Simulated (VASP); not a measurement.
# Ga: convergence, band structure

Ga, Cmce (no. 64), 4 atoms in the cell. PBEsol; PAW potentials Ga_d (PBE set). VASP 6.6.1.

Wanted: band energies at the path's corners within 0.02 eV.

Route: KPOINTS_OPT.

Caution: the series after EDIFF ran at its loose choice, so their scatter is partly unfinished convergence.

Band energies at the path's corners: the two highest filled and two next bands alone, counted from the Fermi level of the mesh, whose own shifts they hold.

POSCAR:
```
Ga
1.0
    2.2615000000     -3.8305000000      0.0000000000
    2.2615000000      3.8305000000      0.0000000000
    0.0000000000      0.0000000000      4.5240000000
Ga
4
Direct
    0.3451000000      0.6549000000      0.4190000000
    0.1549000000      0.8451000000      0.9190000000
    0.6549000000      0.3451000000      0.5810000000
    0.8451000000      0.1549000000      0.0810000000
```

The series start from Plane-wave cutoff (eV): 330; Smearing width (eV): 0.1; k-point mesh: 8 × 8 × 7; Electronic threshold (eV): 1e-6; Precision mode (PREC): Accurate; Bands in all (NBANDS): 43; Aspherical gradient terms in the spheres (LASPH): yes. Each series keeps the choices made before it, and each single choice may use up half of a tolerance.

## Plane-wave cutoff (eV)

| Plane-wave cutoff (eV) | Band energies at the path's corners, largest deviation (eV) | Time (s) |
|---|---|---|
| 230 | 0.008 | 19 |
| 280 | 0.001 | 24 |
| 330 | 0.001 | 42 |
| 370 | 0.001 | 36 |
| 460 | 0.000 | 44 |
| 580 (reference) | 0.000 | 68 |

Chosen: 230, the loosest value from which every tighter one stays within half of the tolerance.

## Smearing width (eV)

| Smearing width (eV) | Band energies at the path's corners, largest deviation (eV) | Time (s) |
|---|---|---|
| 0.4 | 0.024 | 17 |
| 0.3 | 0.019 | 19 |
| 0.2 | 0.017 | 18 |
| 0.15 | 0.018 | 18 |
| 0.1 | 0.012 | 19 |
| 0.05 (reference) | 0.000 | 18 |

Chosen: 0.05; the next looser run is off by more than half of the tolerance, so convergence isn't shown beyond this value.

These runs use the 8 × 8 × 7 mesh, and narrower widths need denser meshes.

## k-point mesh

| k-point mesh | Band energies at the path's corners, largest deviation (eV) | Time (s) |
|---|---|---|
| 3 × 3 × 3 | 0.164 | 10 |
| 4 × 4 × 4 | 0.079 | 12 |
| 5 × 5 × 4 | 0.059 | 12 |
| 6 × 6 × 5 | 0.040 | 13 |
| 8 × 8 × 7 | 0.114 | 18 |
| 9 × 9 × 8 | 0.016 | 20 |
| 11 × 11 × 10 (reference) | 0.000 | 26 |

Chosen: 11 × 11 × 10; the next looser run is off by more than half of the tolerance, so convergence isn't shown beyond this value.

## Electronic threshold (eV)

| Electronic threshold (eV) | Band energies at the path's corners, largest deviation (eV) | Time (s) |
|---|---|---|
| 0.001 | 0.001 | 21 |
| 0.0001 | 0.001 | 24 |
| 1e-5 | 0.000 | 25 |
| 1e-6 | 0.000 | 26 |
| 1e-7 (reference) | 0.000 | 28 |

Chosen: 0.001.

## Precision mode (PREC)

| Precision mode (PREC) | Band energies at the path's corners, largest deviation (eV) | Time (s) |
|---|---|---|
| SingleN | 0.004 | 15 |
| Normal | 0.000 | 16 |
| Accurate (reference) | 0.000 | 21 |

Chosen: SingleN.

## Bands in all (NBANDS)

| Bands in all (NBANDS) | Band energies at the path's corners, largest deviation (eV) | Time (s) |
|---|---|---|
| 31 | 0.001 | 12 |
| 32 | 0.001 | 13 |
| 33 | 0.001 | 14 |
| 35 | 0.001 | 12 |
| 43 | 0.000 | 15 |
| 53 (reference) | 0.000 | 18 |

Chosen: 31.

## Aspherical gradient terms in the spheres (LASPH)

| Aspherical gradient terms in the spheres (LASPH) | Band energies at the path's corners, largest deviation (eV) | Time (s) |
|---|---|---|
| yes | 0.000 | 12 |
| no | 0.001 | 10 |

Chosen: yes; no other choice that stays within half of the tolerance saves 30 % of the time.

## All choices together

| Input | Band energies at the path's corners, largest deviation (eV) | Time (s) |
|---|---|---|
| the program's defaults (naive) | 0.110 | 8.4 |
| chosen settings | 0.009 | 12 |
| reference settings throughout | 0.000 | 145 |

The chosen settings stay within the tolerance of the reference run, but the reference itself isn't shown to be converged in: Smearing width (eV), k-point mesh.

The naive input against the chosen one: 4 × 4 × 3 k points instead of 11 × 11 × 10; ISMEAR left to the program instead of 2; SIGMA left to the program instead of 0.05; PREC left to the program instead of SingleN; LASPH left to the program instead of yes; LREAL left to the program instead of no; ALGO left to the program instead of Normal; EDIFF left to the program instead of 0.001; NELM left to the program instead of 120.

## The input

INCAR:
```
SYSTEM = Ga
GGA = PS
ISMEAR = 2
SIGMA = 0.05
LWAVE = .False.
LCHARG = .False.
NBANDS = 31
PREC = SingleN
LASPH = .True.
LREAL = .False.
ALGO = Normal
EDIFF = 0.001
NELM = 120
GGA_COMPAT = .False.
ENCUT = 230
KPAR = 8
```

KPOINTS:
```
Automatic mesh
0
Gamma
  11 11 10
  0 0 0
```

KPOINTS_OPT:
```
path GXSRAZGYX1A1TY,ZT
12
line-mode
reciprocal
 0.0000000000  0.0000000000  0.0000000000  G
 0.3371409438  0.3371409438  0.0000000000  X

 0.3371409438  0.3371409438  0.0000000000  X
 0.0000000000  0.5000000000  0.0000000000  S

 0.0000000000  0.5000000000  0.0000000000  S
 0.0000000000  0.5000000000  0.5000000000  R

 0.0000000000  0.5000000000  0.5000000000  R
 0.3371409438  0.3371409438  0.5000000000  A

 0.3371409438  0.3371409438  0.5000000000  A
 0.0000000000  0.0000000000  0.5000000000  Z

 0.0000000000  0.0000000000  0.5000000000  Z
 0.0000000000  0.0000000000  0.0000000000  G

 0.0000000000  0.0000000000  0.0000000000  G
-0.5000000000  0.5000000000  0.0000000000  Y

-0.5000000000  0.5000000000  0.0000000000  Y
-0.3371409438  0.6628590562  0.0000000000  X1

-0.3371409438  0.6628590562  0.0000000000  X1
-0.3371409438  0.6628590562  0.5000000000  A1

-0.3371409438  0.6628590562  0.5000000000  A1
-0.5000000000  0.5000000000  0.5000000000  T

-0.5000000000  0.5000000000  0.5000000000  T
-0.5000000000  0.5000000000  0.0000000000  Y

 0.0000000000  0.0000000000  0.5000000000  Z
-0.5000000000  0.5000000000  0.5000000000  T
```

Commands:
```
cat potpaw_PBE.64/Ga_d/POTCAR > POTCAR
mpirun -np 8 vasp_std > vasp.out
```

The chosen input took VASP 6.6.1 12 s on 8 cores (Intel Xeon Platinum 8375C @ 2.90GHz (Ice Lake)), a shared host.
